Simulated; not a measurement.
**BeTe: one input, then a changed one**

The cell comes from COD entry 9008838, which wasn't checked; take it as a given geometry. It differs from other determinations. The listed cell was then made from it by scaling, straining or moving an atom.

First run: DFT, r2SCAN, all-electron LAPW, scalar-relativistic.

Command: `dft run input.yaml --threads 1 --pin off --max-ram 2048MiB --backend cpu --events-out ev --progress --plain --runs-dir out` The run took 2.6 min on 1 thread of Arm Neoverse V1, on a shared host, peak memory 0.51 GiB.

```yaml
crystal:
  lattice:
    - [0.0, 2.77, 2.77]
    - [2.77, 0.0, 2.77]
    - [2.77, 2.77, 0.0]
  atoms:
    - { symbol: Be, position: [0.02553021, 0.00542301, -0.0319307] }
    - { symbol: Te, position: [0.25062358, 0.22259477, 0.24419581] }
kpoints:
  mp_grid: { grid: [7, 7, 7] }
scf:
  occupations: { method: fermi_dirac, width: 0.05 }
hamiltonian:
  xc: r2scan
  pseudopotentials: { kind: all_electron, lapw: { basis_error: 0.001 } }
output:
  forces: true
  stress: true
relax:
  f_tol: 0.01
  max_steps: 80
  cell: {}
```

Result: converged; relaxed volume 22.655 Å³/atom; 24 SCF iterations in all.

No spin–orbit coupling, which matters for the heavy atoms here.

The input is then changed:

```diff
@@ -11,7 +11,9 @@
 scf:
   occupations: { method: fermi_dirac, width: 0.05 }
+  lower_state_search: full
 hamiltonian:
   xc: r2scan
   pseudopotentials: { kind: all_electron, lapw: { basis_error: 0.001 } }
+  dispersion: d3bj
 output:
   forces: true
@@ -21,3 +23,5 @@
   max_steps: 80
   cell: {}
+basis:
+  xc_grid: 1
```

(1) What does the second run give?

## Answers

(1) It converged; relaxed volume 22.216 Å³/atom; 28 SCF iterations in all.
